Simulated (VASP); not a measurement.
Crystal: SbAs.

```
Sb As
1.0
     2.03271    1.17359    3.71659
    -2.03271    1.17359    3.71659
     0.00000   -2.34718    3.71659
Sb As
1 1
Direct
  0.22910 0.22910 0.22910
  0.77090 0.77090 0.77090
```

The cell is a database's computed one.

```yaml
Program: VASP 6.6.1
Task: relaxation of cell and atoms
Functional: PBE
Dispersion: D3(BJ)
Potentials_or_basis: VASP PAW PBE potentials, release 64 (Sb, As)
Cutoff: 600 eV
k_mesh: 12 × 12 × 10
Occupations: gaussian, width 0.03 eV
Spin: no spin polarisation
```

At the start: pressure -1.4 GPa; volume 26.60 Å³/atom.

Q: Where does the relaxation end?

A: Over 13 steps the energy falls by 17.1 meV/atom and the volume is 24.98 Å³/atom (-6.1 %); space group R3m (No. 160, to 0.05 Å).

The path:
```csv
step,energy change (eV),largest force (eV/Å),pressure (GPa),volume (Å³)
1,0.0000,0.2129,-1.39,53.20
2,-0.0131,0.3083,0.27,51.44
3,-0.0139,0.3408,0.81,50.92
4,-0.0235,0.2073,0.57,50.56
5,-0.0309,0.1166,0.28,49.51
6,-0.0317,0.0520,0.29,49.74
7,-0.0332,0.0487,-0.09,50.02
8,-0.0336,0.0467,-0.43,50.28
9,-0.0342,0.0266,-0.06,50.06
10,-0.0342,0.0152,-0.11,50.09
11,-0.0343,0.0135,-0.01,50.00
12,-0.0343,0.0130,0.02,49.97
13,-0.0343,0.0054,0.00,49.96
```

Final structure:
```cif
data_structure
_symmetry_space_group_name_H-M 'P 1'
_symmetry_Int_Tables_number 1
_cell_length_a 4.2132
_cell_length_b 4.2132
_cell_length_c 4.2132
_cell_angle_alpha 57.599
_cell_angle_beta 57.599
_cell_angle_gamma 57.599
_cell_volume 49.96
loop_
_atom_site_label
_atom_site_type_symbol
_atom_site_fract_x
_atom_site_fract_y
_atom_site_fract_z
_atom_site_occupancy
Sb1 Sb 0.23448 0.23448 0.23448 1
As1 As 0.76552 0.76552 0.76552 1
```

Caveat: pairwise dispersion overbinds metals, which lowers pressure and volume.

Cost: the PBE+D3(BJ) cell relaxation behind this (2 atoms in its input) needed 3.3 min of wall time on 4 MPI ranks of AMD EPYC 9R45 (Zen 5). The command was `mpirun -np 4 vasp_std > vasp.out`. The host was shared, so the time is rough.
